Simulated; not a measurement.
## PtTeSe: strain energy, fitted

PtTeSe, P3m1, a = 3.912 Å, c = 4.947 Å. The structure is a Materials Project entry; whether it is the stable form wasn't checked. The program: PBEsol, PAW, 420 eV, Γ-centred 12×12×8 mesh on 3 atoms, Gaussian smearing 0.10 eV; no spin polarisation. Series: equal strain along all axes, cell held, atoms relaxed; x is the strain in per cent. y is the free energy over the unstrained cell, V0 = 21.861 Å³/atom.

```tsv
x (%)	y (meV/atom)
-6.0	234.56
-4.0	94.59
-2.0	21.30
0.0	0.00
2.0	?
4.0	63.72
6.0	130.43
```

Problem. Fit y = c2 x² + c3 x³ to the other rows, turn c2 into a modulus, and predict the missing energy.

Solution. Least squares on the rows shown. y = 5.0481 x² − 0.24099 x³. In eV per unit strain² c2 is 50.48; the stiffness is B for this strain (E = 9/2 B V0 ε², shape held): 2 × 50.48 × 160.2 / (9 × 21.861) = 82 GPa. At x = 2.0 the fit asked for gives 18.26 meV/atom. The run gave 17.61 meV/atom, so the fit is 0.65 meV/atom too high, within the rms miss on the fitted rows (1.19 meV/atom).

Spin–orbit coupling is left out, which can shift energies with elements as heavy as these.

Wall times with 3 atoms in the input, where recorded: PBEsol single point, 21 s; PBEsol relaxation (6 runs), 80 s to 2.3 min each. They ran on one thread (processor not recorded). The times give a sense of scale, and aren't a controlled comparison. The program was a development build.
